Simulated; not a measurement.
**Strain response of Be$_{5}$Au**

Computed with DFT PBEsol, scalar-relativistic, plane waves, PAW. Settings: 420 eV cutoff, 10×10×10 k-mesh, Gaussian smearing of 0.10 eV, no spin polarisation.

Starting point, cell and atoms relaxed:

```
Be Au
1.0
     0.00000    3.03608    3.03608
     3.03608    0.00000    3.03608
     3.03608    3.03608    0.00000
Be Au
5 1
Direct
  0.37525 0.87425 0.37525
  0.37525 0.37525 0.87425
  0.37525 0.37525 0.37525
  0.87425 0.37525 0.37525
  0.75000 0.75000 0.75000
  0.00000 0.00000 0.00000
```

Deformation: all cell vectors scaled alike, the atoms relaxed, all within the symmetry that the strain leaves. Energies are extrapolated to zero smearing.

Spin–orbit coupling is left out, which can shift energies with elements as heavy as these.

```tsv
strain (%)	ΔE (meV/atom)	a (Å)	b (Å)	c (Å)
-3.0	37.6	4.165	4.165	4.165
-2.0	16.3	4.208	4.208	4.208
-1.0	4.0	4.251	4.251	4.251
+0.0	0.0	4.294	4.294	4.294
+1.0	3.7	4.337	4.337	4.337
+2.0	14.4	4.380	4.380	4.380
+3.0	31.5	4.422	4.422	4.422
```

Question: What stiffness (1/V) d²E/dε² at zero strain does a cubic fit over all points give?

Answer: A cubic fit gives (1/V) d²E/dε² = 1320 GPa at zero strain (nine times the bulk modulus at fixed shape).

Wall-clock times with 6 atoms in the input, where recorded: PBEsol single point, 4.1 s; PBEsol relaxation (6 runs), 8.6 to 10 s each. They ran on one thread of Arm Neoverse V2. The times give a sense of scale, and aren't a controlled comparison. The hosts were shared with other jobs. The program was a development build.
